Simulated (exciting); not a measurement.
# RbCl under changes of volume

One of the cells (30.488 Å³/atom); the others are scaled copies at fixed shape and fractional positions:

```xyz
2
Lattice="3.9360 0.0000 0.0000 0.0000 3.9360 0.0000 0.0000 0.0000 3.9360" Properties=species:S:1:pos:R:3 pbc="T T T"
Rb    0.0000    0.0000    0.0000
Cl    1.9680    1.9680    1.9680
```

Measurements of this composition are mostly on another form, of space group No. 225.

```yaml
Program: exciting sodium
Functional: PBE
Potentials_or_basis: all-electron LAPW+lo, shipped species files, valence relativity iora*
rgkmax: 7
k_mesh: 7 × 7 × 7
Occupations: fermi-dirac, width 0.05 eV
Spin: no spin polarisation
```

```tsv
volume (Å³/atom)	energy over the lowest point (meV/atom)	gap on the mesh (eV)
28.658	22.46	5.30
29.268	14.34	5.20
29.878	8.59	5.10
30.488	4.09	5.01
31.098	?	?
31.707	0.00	4.84
```

Q: What does the run at 31.098 Å³/atom give?

A: Energy over the lowest point 1.30 meV/atom; gap on the mesh 4.92 eV.

Worked out: A Birch-Murnaghan fit of order 3 (a polynomial in V^(-2/3)) to the other rows has its minimum at 32.16 Å³/atom, just outside them, with B0 = V·E''(V) = 14.5 GPa and B' = 6.1. It gives 1.42 meV/atom at 31.098 Å³/atom, against the run's 1.30. A straight line through the other rows of the gap, of slope -4.55 eV per unit of ln V, gives 4.92 eV, against the run's 4.92.

Energies are extrapolated to zero smearing.

Caveats: an odd mesh through Γ misses points on the zone boundary, where band edges often lie. Spin-orbit coupling on Rb is left out.

Cost: 6 timed runs behind this (PBE equation of state; inputs of 2 atoms) took 31 to 53 s of wall time each (median 44 s), on one thread of Intel Xeon 6975P-C (Granite Rapids). Launch command: `OMP_NUM_THREADS=1 exciting_smp`. The hosts were shared with other jobs, which can slow a run.
